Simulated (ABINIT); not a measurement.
# ZrS (Fm-3m) in ABINIT: a series of runs

One crystal, ZrS, is run at these levels: PBE; tasks: band structure, equation of state.

Everything below comes from runs of ABINIT 10.8.3 (patched build). Logs are shortened: lines on timing, memory, paths and dates and some standing lists are left out, and cuts for length are marked. The log counts tension as positive stress, the text compression.

## (1) Starting point

It takes space group Fm-3m (No. 225, cubic). The conventional cell has a = 5.250 Å, b = 5.250 Å, c = 5.250 Å, α = 90.00°, β = 90.00°, γ = 90.00°. Zr (site symmetry m-3m) is surrounded by 6 S at 2.62 Å. S (site symmetry m-3m) has 6 Zr at 2.62 Å as nearest neighbours.

## (2) Band structure, PBE

run.abi

```
# Datasets: ground state, then fixed potential
ndtset 2

# Pseudopotentials
pp_dirpath "./"
pseudos "Zr.upf, S.upf"

# Structure
acell 3*1.0
rprim
     0.0000000000     4.9605310771     4.9605310771
     4.9605310771     0.0000000000     4.9605310771
     4.9605310771     4.9605310771     0.0000000000
ntypat 2
znucl 40 16
natom 2
typat 1 2
xred
     0.0000000000     0.0000000000     0.0000000000
     0.5000000000     0.5000000000     0.5000000000

# Plane-wave basis
ecut 897.975746 eV

# Exchange and correlation
ixc 11

# Bands and occupations
occopt 3
tsmear 0.00183747

# SCF cycle
nstep 100

# Output
iomode 3
prtwf 0
prteig 0
prtebands 0
prtden1 1
prtvha1 1
prtvclmb1 1
prtpot1 1
prtelf1 1

# Dataset 1
kptopt1 1
ngkpt1 9 9 9
nshiftk1 1
shiftk1 0.0 0.0 0.0
nband1 13
tolvrs1 1.0e-10

# Dataset 2: bands along G-X-W-K-G-L-U-W-L-K
iscf2 -2
getden2 1
nband2 17
nbdbuf2 2
tolwfr2 1.0e-12
kptopt2 -9
ndivsm2 6
prteig2 1
kptbounds2
     0.0000000000     0.0000000000     0.0000000000
     0.5000000000     0.0000000000     0.5000000000
     0.5000000000     0.2500000000     0.7500000000
     0.3750000000     0.3750000000     0.7500000000
     0.0000000000     0.0000000000     0.0000000000
     0.5000000000     0.5000000000     0.5000000000
     0.6250000000     0.2500000000     0.6250000000
     0.5000000000     0.2500000000     0.7500000000
     0.5000000000     0.5000000000     0.5000000000
     0.3750000000     0.3750000000     0.7500000000
```

Potentials or basis: PseudoDojo NC SR PBE v0.4.1 standard.

Command:

```bash
$ abinit run.abi > log 2>&1
```

run.abo:

```text
.Version 10.8.3 of ABINIT
 DATASET    1 : space group Fm -3 m (#225); Bravais cF (face-center cubic)
================================================================================
 Values of the parameters that define the memory need for DATASET  1.
     intxc =       0    ionmov =       0      iscf =       7    lmnmax =       6
     lnmax =       6     mgfft =      40  mpssoang =       3    mqgrid =    3001
     natom =       2  nloc_mem =       1    nspden =       1   nspinor =       1
    nsppol =       1      nsym =      48    n1xccc =    2501    ntypat =       2
    occopt =       3   xclevel =       2
       mpw =        2222          nfft =       64000          nkpt =          35
================================================================================
================================================================================

 DATASET    2 : space group Fm -3 m (#225); Bravais cF (face-center cubic)
================================================================================
 Values of the parameters that define the memory need for DATASET  2.
     intxc =       0    ionmov =       0      iscf =      -2    lmnmax =       6
     lnmax =       6     mgfft =      40  mpssoang =       3    mqgrid =    3001
     natom =       2  nloc_mem =       1    nspden =       1   nspinor =       1
    nsppol =       1      nsym =      48    n1xccc =    2501    ntypat =       2
    occopt =       3   xclevel =       2
       mpw =        2228          nfft =       64000          nkpt =         103
================================================================================
================================================================================

--------------------------------------------------------------------------------
------------- Echo of variables that govern the present computation ------------
--------------------------------------------------------------------------------
 -outvars: echo values of preprocessed input variables --------
            acell      1.0000000000E+00  1.0000000000E+00  1.0000000000E+00 Bohr
              amu      9.12240000E+01  3.20660000E+01
             ecut      3.30000000E+01 Hartree
           getden1          0
           getden2          1
             iscf1          7
             iscf2         -2
                       outvar_i_n : Printing only first  50 k-points.
              ixc          11
           jdtset        1    2
                       outvar_i_n : Printing only first  50 k-points.
           kptopt1          1
           kptopt2         -9
         kptrlatt        9    0    0      0    9    0      0    0    9
          kptrlen1     6.31372529E+01
          kptrlen2     3.00000000E+01
            natom           2
            nband1         13
            nband2         17
           nbdbuf1          0
           nbdbuf2          2
           ndtset           2
           ndivsm1          0
           ndivsm2          6
            ngfft          40      40      40
             nkpt1         35
             nkpt2        103
            nstep         100
             nsym          48
           ntypat           2
           occopt           3
        prtebands           0
           prteig1          0
           prteig2          1
           prtelf1          1
           prtelf2          0
           prtpot1          1
           prtpot2          0
         prtvclmb1          1
         prtvclmb2          0
           prtvha1          1
           prtvha2          0
            prtwf           0
            rprim      0.0000000000E+00  4.9605310771E+00  4.9605310771E+00
                       4.9605310771E+00  0.0000000000E+00  4.9605310771E+00
                       4.9605310771E+00  4.9605310771E+00  0.0000000000E+00
           shiftk1     0.00000000E+00  0.00000000E+00  0.00000000E+00
           shiftk2     5.00000000E-01  5.00000000E-01  5.00000000E-01
          spgroup         225
           tolvrs1     1.00000000E-10
           tolvrs2     0.00000000E+00
           tolwfr1     0.00000000E+00
           tolwfr2     1.00000000E-12
           tsmear      1.83747000E-03 Hartree
            typat      1  2
                       outvars : Printing only first  50 k-points.
           xangst      0.0000000000E+00  0.0000000000E+00  0.0000000000E+00
[... 223 lines left out ...]
  e.g. ecut=   40.109144 Hartrees makes boxcut=2

--------------------------------------------------------------------------------

================================================================================
 Non-SCF case, kpt    1 (  0.00000  0.00000  0.00000), residuals and eigenvalues=
  5.40E-13  2.53E-13  3.20E-13  1.28E-13  4.35E-13  4.53E-13  6.45E-13  3.93E-13
  3.13E-13  1.89E-13  4.73E-13  5.90E-13  3.23E-13  2.36E-13  4.76E-13  3.76E-09
  4.26E-09
 -1.4126E+00 -6.0273E-01 -6.0273E-01 -6.0273E-01 -1.5707E-01  2.9560E-01
  2.9560E-01  2.9560E-01  3.7667E-01  3.7667E-01  3.7667E-01  4.0127E-01
  4.0127E-01  4.9407E-01  6.9255E-01  8.7012E-01  8.7012E-01
 Non-SCF case, kpt    2 (  0.02941  0.00000  0.02941), residuals and eigenvalues=
  4.68E-13  1.53E-13  4.69E-13  6.86E-13  9.40E-13  3.93E-13  6.28E-13  3.49E-13
  4.99E-13  7.20E-13  4.66E-13  4.85E-13  3.82E-13  7.16E-13  5.76E-13  2.47E-09
  2.65E-05
 -1.4126E+00 -6.0283E-01 -6.0276E-01 -6.0276E-01 -1.5653E-01  2.8992E-01
  2.9435E-01  2.9435E-01  3.7572E-01  3.7903E-01  3.7903E-01  4.0158E-01
[... 694 lines left out ...]
 Non-SCF case, kpt  102 (  0.38750  0.38750  0.72500), residuals and eigenvalues=
  5.62E-13  3.87E-13  6.28E-13  6.79E-13  3.07E-13  2.12E-13  1.78E-13  6.78E-13
  7.94E-13  3.01E-13  5.26E-13  4.39E-13  5.71E-13  8.03E-13  9.97E-13  4.86E-10
  1.17E-06
 -1.4114E+00 -6.1092E-01 -6.0951E-01 -6.0546E-01 -1.1441E-01  1.8566E-01
  2.0232E-01  2.2740E-01  3.8314E-01  4.8680E-01  4.9339E-01  5.1512E-01
  5.3064E-01  6.2101E-01  6.8874E-01  7.3154E-01  7.9351E-01
 Non-SCF case, kpt  103 (  0.37500  0.37500  0.75000), residuals and eigenvalues=
  2.08E-13  7.11E-13  1.92E-13  1.46E-13  6.54E-13  4.64E-13  4.38E-13  7.20E-13
  8.26E-13  2.93E-13  9.82E-13  8.47E-13  7.52E-13  7.34E-13  8.43E-13  3.18E-10
  1.36E-06
 -1.4114E+00 -6.1086E-01 -6.0951E-01 -6.0565E-01 -1.1602E-01  1.9401E-01
  2.0040E-01  2.3113E-01  3.7251E-01  4.9074E-01  4.9805E-01  5.1483E-01
  5.1828E-01  6.1311E-01  6.9415E-01  7.3951E-01  8.0653E-01

--- !ResultsGS
iteration_state: {dtset: 2, }
comment   : Summary of ground state results
lattice_vectors:
- [  0.0000000,   4.9605311,   4.9605311, ]
- [  4.9605311,   0.0000000,   4.9605311, ]
- [  4.9605311,   4.9605311,   0.0000000, ]
lattice_lengths: [   7.01525,    7.01525,    7.01525, ]
lattice_angles: [ 60.000,  60.000,  60.000, ] # degrees, (23, 13, 12)
lattice_volume:   2.4412627E+02
convergence: {deltae:  0.000E+00, res2:  0.000E+00, residm:  9.982E-13, diffor:  0.000E+00, }
etotal    :  -6.17596554E+01
entropy   :   0.00000000E+00
fermie    :   4.24355166E-01
cartesian_stress_tensor: null
pressure_GPa: null
xred      :
- [  0.0000E+00,   0.0000E+00,   0.0000E+00, Zr]
- [  5.0000E-01,   5.0000E-01,   5.0000E-01,  S]
cartesian_forces: null
force_length_stats: {min: null, max: null, mean: null, }
...

 Integrated electronic density in atomic spheres:
 ------------------------------------------------
 Atom  Sphere_radius  Integrated_density
    1        2.00000          8.41894751
    2        2.00000          4.02061110
================================================================================

 ----iterations are completed or convergence reached----

 Mean square residual over all n,k,spin=   52.764E-14; max=  99.820E-14
 reduced coordinates (array xred) for    2 atoms
       0.000000000000      0.000000000000      0.000000000000
       0.500000000000      0.500000000000      0.500000000000

 cartesian coordinates (angstrom) at end:
    1      0.00000000000000     0.00000000000000     0.00000000000000
    2      2.62499999819660     2.62499999819660     2.62499999819660
 length scales=  1.000000000000  1.000000000000  1.000000000000 bohr
              =  0.529177210544  0.529177210544  0.529177210544 angstroms
 Eigenvalues (hartree) for nkpt= 103  k points:
 kpt#   1, nband= 17, wtk=  1.00000, kpt=  0.0000  0.0000  0.0000 (reduced coord)
  -1.41259   -0.60273   -0.60273   -0.60273   -0.15707    0.29560    0.29560    0.29560
   0.37667    0.37667    0.37667    0.40127    0.40127    0.49407    0.69255    0.87012
   0.87012
 kpt#   2, nband= 17, wtk=  1.00000, kpt=  0.0294  0.0000  0.0294 (reduced coord)
  -1.41258   -0.60283   -0.60276   -0.60276   -0.15653    0.28992    0.29435    0.29435
   0.37572    0.37903    0.37903    0.40158    0.40653    0.49671    0.69439    0.86609
   0.87014
 kpt#   3, nband= 17, wtk=  1.00000, kpt=  0.0588  0.0000  0.0588 (reduced coord)
  -1.41254   -0.60315   -0.60286   -0.60286   -0.15495    0.27599    0.29101    0.29101
   0.37297    0.38565    0.38565    0.40252    0.41879    0.50501    0.69978    0.85522
   0.85568
 kpt#   4, nband= 17, wtk=  1.00000, kpt=  0.0882  0.0000  0.0882 (reduced coord)
  -1.41249   -0.60366   -0.60302   -0.60302   -0.15244    0.25862    0.28650    0.28650
   0.36865    0.39554    0.39554    0.40406    0.43243    0.51972    0.70838    0.84006
   0.84010
 kpt#   5, nband= 17, wtk=  1.00000, kpt=  0.1176  0.0000  0.1176 (reduced coord)
[... 381 lines left out ...]
   0.40653    0.48096    0.48242    0.52955    0.55504    0.61535    0.67920    0.72920
   0.75042
 kpt# 101, nband= 17, wtk=  1.00000, kpt=  0.4000  0.4000  0.7000 (reduced coord)
  -1.41141   -0.61154   -0.60885   -0.60523   -0.11261    0.17669    0.20412    0.22376
   0.39457    0.48347    0.48745    0.52087    0.54293    0.62244    0.68215    0.72890
   0.77225
 kpt# 102, nband= 17, wtk=  1.00000, kpt=  0.3875  0.3875  0.7250 (reduced coord)
  -1.41138   -0.61092   -0.60951   -0.60546   -0.11441    0.18566    0.20232    0.22740
   0.38314    0.48680    0.49339    0.51512    0.53064    0.62101    0.68874    0.73154
   0.79351
 kpt# 103, nband= 17, wtk=  1.00000, kpt=  0.3750  0.3750  0.7500 (reduced coord)
  -1.41137   -0.61086   -0.60951   -0.60565   -0.11602    0.19401    0.20040    0.23113
   0.37251    0.49074    0.49805    0.51483    0.51828    0.61311    0.69415    0.73951
   0.80653

== END DATASET(S) ==============================================================
================================================================================

 -outvars: echo values of variables after computation  --------
            acell      1.0000000000E+00  1.0000000000E+00  1.0000000000E+00 Bohr
           etotal1    -6.1759655384E+01
            fcart1    -0.0000000000E+00 -0.0000000000E+00 -0.0000000000E+00
                      -0.0000000000E+00 -0.0000000000E+00 -0.0000000000E+00
            rprim      0.0000000000E+00  4.9605310771E+00  4.9605310771E+00
                       4.9605310771E+00  0.0000000000E+00  4.9605310771E+00
                       4.9605310771E+00  4.9605310771E+00  0.0000000000E+00
           strten1     5.3333338335E-05  5.3333338335E-05  5.3333338335E-05
                       0.0000000000E+00  0.0000000000E+00  0.0000000000E+00
           xangst      0.0000000000E+00  0.0000000000E+00  0.0000000000E+00
                       2.6249999982E+00  2.6249999982E+00  2.6249999982E+00
             xred      0.0000000000E+00  0.0000000000E+00  0.0000000000E+00
                       5.0000000000E-01  5.0000000000E-01  5.0000000000E-01
 Calculation completed.
```

Run time: 97 s. Hardware: 1 thread of Arm Neoverse V2, shared host; peak memory 0.13 GiB.

Results:

| Item | Value |
| --- | --- |
| Free energy | -1680.5658 eV |
| Pressure | -1.6 GPa |
| Band gap on the k mesh | none (metal or under the smearing width) |
| Valence electrons inside the program's atomic spheres | Zr 8.42; S 4.02 |

Levels at the corners of the path, in eV from the Fermi level:
| point | band 5 | band 6 | band 7 | band 8 | band 9 | band 10 | band 11 | band 12 | band 13 | band 14 |
| --- | --- | --- | --- | --- | --- | --- | --- | --- | --- | --- |
| Γ | -15.82 | -3.50 | -3.50 | -3.50 | -1.30 | -1.30 | -1.30 | -0.63 | -0.63 | 1.90 |
| X | -14.98 | -6.23 | -4.44 | -4.44 | -3.37 | 0.55 | 2.39 | 2.39 | 2.84 | 3.30 |
| W | -14.68 | -6.08 | -5.88 | -5.88 | 0.08 | 0.08 | 1.82 | 2.38 | 2.40 | 7.64 |
| K | -14.70 | -6.27 | -6.09 | -5.26 | -1.41 | 1.81 | 2.01 | 2.46 | 2.56 | 5.14 |
| Γ | -15.82 | -3.50 | -3.50 | -3.50 | -1.30 | -1.30 | -1.30 | -0.63 | -0.63 | 1.90 |
| L | -14.29 | -7.97 | -5.93 | -5.93 | 1.50 | 1.50 | 1.81 | 1.97 | 5.61 | 5.61 |
| U | -14.70 | -6.27 | -6.09 | -5.26 | -1.41 | 1.81 | 2.01 | 2.46 | 2.56 | 5.14 |
| W | -14.68 | -6.08 | -5.88 | -5.88 | 0.08 | 0.08 | 1.82 | 2.38 | 2.40 | 7.64 |
| L | -14.29 | -7.97 | -5.93 | -5.93 | 1.50 | 1.50 | 1.81 | 1.97 | 5.61 | 5.61 |
| K | -14.70 | -6.27 | -6.09 | -5.26 | -1.41 | 1.81 | 2.01 | 2.46 | 2.56 | 5.14 |

## (3) Equation of state, PBE

run.abi

```
# Datasets: one volume each
ndtset 7
getwfk -1
scalecart1 3*0.9795861087
scalecart2 3*0.9864848297
scalecart3 3*0.9932883884
scalecart4 3*1.0000000000
scalecart5 3*1.0066227096
scalecart6 3*1.0131594038
scalecart7 3*1.0196128224

# Pseudopotentials
pp_dirpath "./"
pseudos "Zr.GGA_PBE-JTH.xml, S.GGA_PBE-JTH.xml"

# Structure
acell 7.0152503259 7.0152503259 7.0152503259
rprim
     0.0000000000     0.7071067812     0.7071067812
     0.7071067812     0.0000000000     0.7071067812
     0.7071067812     0.7071067812     0.0000000000
ntypat 2
znucl 40 16
natom 2
typat 1 2
xred
     0.0000000000     0.0000000000     0.0000000000
     0.5000000000     0.5000000000     0.5000000000

# Plane-wave basis
ecut 20.0
pawecutdg 40.0

# k points
kptopt 1
ngkpt 9 9 9
nshiftk 1
shiftk 0.0 0.0 0.0

# Exchange and correlation
ixc 11

# Bands and occupations
nband 13
occopt 3
tsmear 0.05 eV

# SCF cycle
nstep 100
tolvrs 1.0e-9

# Output
iomode 3
prtwf 1
prtden 0
prteig 0
prtebands 0
```

Potentials or basis: JTH PAW PBE v2.0.

Command:

```bash
$ abinit run.abi > log 2>&1
```

Wall time 83 s (1 thread of Arm Neoverse V2, shared host); peak memory 0.15 GiB.

Results (log left out):

* Equilibrium volume: 17.85 Å³/atom
* Bulk modulus: 133 GPa
* Pressure derivative of the bulk modulus: 4.4

Energy against volume, from the lowest point:
```
volume (Å³/atom)  energy (meV/atom)
          17.003              18.06
          17.364               5.48
          17.726               0.00
          18.088               0.85
          18.450               7.40
          18.811              19.00
          19.173              35.22
```

Caveat: pressures at fixed basis lie under the slope of the energies.
